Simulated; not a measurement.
## InAgTe2, space group R-3m: a projected density of states, step by step

With the DFT code, driven from Python.

At the Python prompt:
```pycon
>>> import warnings
>>> import dft as az
>>> import numpy as np
>>> warnings.simplefilter('ignore', az.DeckWarning)
>>> xtal = (
...     az.Lattice.from_parameters(7.384682, 7.384682, 7.384682, alpha=33.82964, beta=33.82964, gamma=33.82964)
...     .atom('In', (0.5, 0.5, 0.5))
...     .atom('Ag', (0.0, 0.0, 0.0))
...     .atom('Te', (0.252199, 0.252199, 0.252199))
...     .atom('Te', (0.747801, 0.747801, 0.747801))
... )
>>> [site.symbol for site in xtal.resolved().sites]
['In', 'Ag', 'Te', 'Te']
>>> calculation = xtal.calculation()
>>> calculation = calculation.functional('pbesol')
>>> calculation = calculation.kpoints(6, 6, 6)
>>> calculation = calculation.occupations('fermi_dirac', width=0.1).scf(extra_bands=14)
>>> calculation = calculation.density_of_states(projected=True, method='smearing', broadening_width=0.15, energy_step=0.1)
>>> planned = calculation.session().plan(threads=1)
>>> facts = planned.describe()
>>> print('plan:', facts['n_bands'], 'bands,', len(facts['kpoints_frac']), 'k-points, plane waves', facts['n_pw_range'], 'grid', facts['fft_dense'])
plan: 46 bands, 32 k-points, plane waves [2156, 2190] grid [30, 30, 50]
>>> done = planned.execute()
>>> data = done.report
>>> type(done).__name__, type(data).__name__
('RunOutcome', 'dict')
>>> dos = done.density_of_states()
>>> energy = np.asarray(dos.energies_ev) - dos.fermi_ev
>>> curves = {}
>>> for site in done.projected_density_of_states().sites:
...     for shell in site.shells:
...         weight = sum(np.sum(curve.g_bin_mean_per_ev, axis=0) for curve in shell.curves)
...         name = f'{site.species} {shell.label}'
...         curves[name] = curves.get(name, 0) + weight
...
>>> step = energy[1] - energy[0]
>>> windows = [(-10, -5), (-5, 0), (0, 4)]
>>> print('states by shell in windows of E - E_F (eV):', windows)
states by shell in windows of E - E_F (eV): [(-10, -5), (-5, 0), (0, 4)]
>>> for name, g in curves.items():
...     print(f'{name:8s}', ' '.join(f'{step * g[(energy >= a) & (energy < b)].sum():8.3f}' for a, b in windows))
...
In 5S       0.721    0.505    0.539
In 5P       0.015    1.223    1.574
In 4D       0.002    0.024    0.004
Ag 4S       0.001    0.002    0.002
Ag 5S       0.048    0.530    0.636
Ag 4P       0.001    0.008    0.001
Ag 4D       0.235    9.536    0.124
Te 5S       0.089    0.292    0.247
Te 5P       0.868    7.658    1.703
Te 4D       0.000    0.002    0.002
>>> filled = (energy < 0) & (energy > -10)
>>> for name, g in curves.items():
...     if g[filled].sum() * step > 0.5:
...         print(f'centre of {name}: {np.average(energy[filled], weights=g[filled]):.2f} eV')
...
centre of In 5S: -4.34 eV
centre of In 5P: -2.57 eV
centre of Ag 5S: -3.11 eV
centre of Ag 4D: -3.79 eV
centre of Te 5P: -2.56 eV
```

Caveats:
- The mesh is modest for a metal, so energies can be off by several to tens of meV an atom and pressures by half a GPa or more; differences at equal mesh fare better.
- The structure comes from a database of computed cells and needn't be a stable or known phase.
- Curves are summed over the cell's atoms. Only shells that the potentials hold have channels, so projections don't add up to the total, least of all where a shell is missing (p of most metals); heights and places of peaks move with the mesh.
- The computed bands are complete only to about 8.8 eV above the Fermi level; beyond that the density of states is undercounted.
- A band centre counts only the states inside the window taken.
- Wall time of the script: 20 s on 1 thread of Arm Neoverse N1 (shared host), peak memory 0.5 GiB.
